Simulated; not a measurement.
Ni3Se2: projected density of states with r2SCAN+U

Ni3Se2:

```xyz
5
Lattice="3.0151 1.7408 2.4200 -3.0151 1.7408 2.4200 0.0000 -3.4815 2.4200" Properties=species:S:1:pos:R:3 pbc="T T T"
Se    0.0000    0.0000    5.4451
Se    0.0000    0.0000    1.8150
Ni   -1.5075    0.0000    3.6301
Ni    0.7538    1.3056    3.6301
Ni    0.7538   -1.3056    3.6301
```

```json
{"Program": "unnamed code", "Task": "projected density of states", "Functional": "r2SCAN", "Potentials or basis": "built-in PAW", "Cutoff": "500 eV (not typed: the program's choice for these potentials)", "k mesh": "6 × 6 × 6", "Occupations": "fermi-dirac, width 0.05 eV", "Spin": "collinear spin, ferromagnetic start", "Starting moments": "[0.0, 0.0, 1.0, 1.0, 1.0] μB", "Hubbard terms": "Ni d U = 1 eV", "Hubbard projectors": "ortho-atomic (the default)", "Double counting": "fll (the default)"}
```

| Property | Result |
| --- | --- |
| Pressure | -2.1 GPa |
| Largest force | 0.233 eV/Å |
| Band gap on the k mesh | none (metal or under the smearing width) |
| Net moment | 0.00 μB per cell |
| Absolute moment | 0.00 μB per cell |
| Density of states at the Fermi level | 2.07 states/eV per cell |

Forces on the atoms (eV/Å):
```
Se   0.000  0.000  0.233
Se   0.000  0.000 -0.233
Ni   0.011  0.000  0.000
Ni  -0.005 -0.009  0.000
Ni  -0.005  0.009  0.000
```

Stress tensor (GPa, compression positive):
```
-2.45  0.00  0.00
 0.00 -2.45  0.00
 0.00  0.00 -1.28
```

Levels at points of the mesh, in eV from the Fermi level:
Spin up:
| k point | band 39 | band 40 | band 41 | band 42 | band 43 | band 44 | band 45 | band 46 | band 47 | band 48 |
| --- | --- | --- | --- | --- | --- | --- | --- | --- | --- | --- |
| (0.00, 0.00, 0.00) | -1.35 | -1.18 | -1.18 | -0.59 | 1.38 | 1.38 | 1.69 | 2.12 | 2.12 | 2.17 |
| (0.00, 0.00, -0.50) | -1.43 | -1.39 | -1.05 | -0.96 | -0.09 | 0.69 | 0.76 | 3.95 | 3.99 | 6.05 |
| (0.00, -0.50, -0.50) | -1.64 | -1.52 | -1.32 | -0.71 | -0.37 | 0.47 | 1.10 | 3.29 | 3.34 | 5.19 |
| (-0.50, -0.50, -0.50) | -1.46 | -1.46 | -1.33 | -0.94 | -0.94 | -0.77 | -0.45 | 7.54 | 7.54 | 7.94 |
Spin down:
| k point | band 40 | band 41 | band 42 | band 43 | band 44 | band 45 | band 46 | band 47 |
| --- | --- | --- | --- | --- | --- | --- | --- | --- |
| (0.00, 0.00, 0.00) | -1.18 | -1.18 | -0.59 | 1.38 | 1.38 | 1.69 | 2.12 | 2.12 |
| (0.00, 0.00, -0.50) | -1.39 | -1.05 | -0.96 | -0.09 | 0.69 | 0.76 | 3.95 | 3.99 |
| (0.00, -0.50, -0.50) | -1.52 | -1.32 | -0.71 | -0.37 | 0.47 | 1.10 | 3.29 | 3.34 |
| (-0.50, -0.50, -0.50) | -1.46 | -1.33 | -0.94 | -0.94 | -0.77 | -0.45 | 7.54 | 7.54 |

States per cell in windows of 0.5 eV (zero at the Fermi level; states under -8 eV left out):
```tsv
from (eV)	up	down	Ni 3d up	Ni 3d down	Se 4p up	Se 4p down	Ni 4s up	Ni 4s down
-8.0	0.00	0.00	0.00	0.00	0.00	0.00	0.00	0.00
-7.5	0.43	0.43	0.05	0.05	0.28	0.28	0.09	0.09
-7.0	0.99	0.99	0.13	0.13	0.64	0.64	0.19	0.19
-6.5	0.43	0.43	0.08	0.08	0.27	0.27	0.06	0.06
-6.0	0.69	0.69	0.16	0.16	0.47	0.47	0.05	0.05
-5.5	1.32	1.32	0.45	0.45	0.81	0.81	0.04	0.04
-5.0	1.31	1.31	0.51	0.51	0.76	0.76	0.02	0.02
-4.5	0.82	0.82	0.33	0.33	0.47	0.47	0.01	0.01
-4.0	0.00	0.00	0.00	0.00	0.00	0.00	0.00	0.00
-3.5	0.70	0.70	0.65	0.65	0.03	0.03	0.00	0.00
-3.0	1.30	1.30	1.19	1.19	0.04	0.04	0.02	0.02
-2.5	2.94	2.94	2.72	2.72	0.08	0.08	0.07	0.07
-2.0	3.95	3.95	3.69	3.69	0.13	0.13	0.05	0.05
-1.5	2.34	2.34	2.11	2.11	0.15	0.15	0.02	0.02
-1.0	1.19	1.19	0.92	0.92	0.20	0.20	0.02	0.02
-0.5	0.63	0.63	0.44	0.44	0.14	0.14	0.01	0.01
0.0	0.55	0.55	0.35	0.35	0.16	0.16	0.01	0.01
0.5	1.11	1.11	0.62	0.62	0.44	0.44	0.01	0.01
1.0	0.30	0.30	0.15	0.15	0.13	0.13	0.01	0.01
1.5	0.00	0.00	0.00	0.00	0.00	0.00	0.00	0.00
2.0	0.02	0.02	0.00	0.00	0.00	0.00	0.01	0.01
2.5	0.07	0.07	0.01	0.01	0.01	0.01	0.04	0.04
3.0	0.15	0.15	0.01	0.01	0.02	0.02	0.07	0.07
3.5	0.46	0.46	0.04	0.04	0.04	0.04	0.20	0.20
4.0	0.62	0.62	0.05	0.05	0.07	0.07	0.24	0.24
4.5	0.53	0.53	0.03	0.03	0.06	0.06	0.17	0.17
5.0	0.33	0.33	0.02	0.02	0.05	0.05	0.11	0.11
5.5	0.52	0.52	0.03	0.03	0.06	0.06	0.14	0.14
6.0	0.60	0.60	0.03	0.03	0.07	0.07	0.16	0.16
6.5	0.73	0.73	0.03	0.03	0.08	0.08	0.17	0.17
7.0	0.64	0.64	0.02	0.02	0.06	0.06	0.12	0.12
7.5	0.67	0.67	0.02	0.02	0.06	0.06	0.13	0.13
```

Eigenvalues of the final occupation matrices:
```
  site  spin  trace               eigenvalues
site 1     1   4.47  0.81 0.85 0.87 0.96 0.97
site 1     2   4.47  0.81 0.85 0.87 0.96 0.97
site 2     1   4.47  0.81 0.85 0.87 0.96 0.97
site 2     2   4.47  0.81 0.85 0.87 0.96 0.97
site 3     1   4.47  0.81 0.85 0.87 0.96 0.97
site 3     2   4.47  0.81 0.85 0.87 0.96 0.97
```

Run time: 58 s on 2 threads of Intel(R) Xeon(R) 6975P-C (Granite Rapids) (shared host), peak memory 0.97 GiB.

Caveat: the magnetic or orbital state may not be the lowest; the cell's inner coordinates are idealised or old, which leaves forces on the atoms; the PAW data sets come from PBE, with cores solved anew for the run's functional, which leaves a small shift of forces and pressure; the density of states is complete only up to the lowest level of the last band computed; the starting moments weren't kept. The state reached can hang on the start; a lower one may exist.
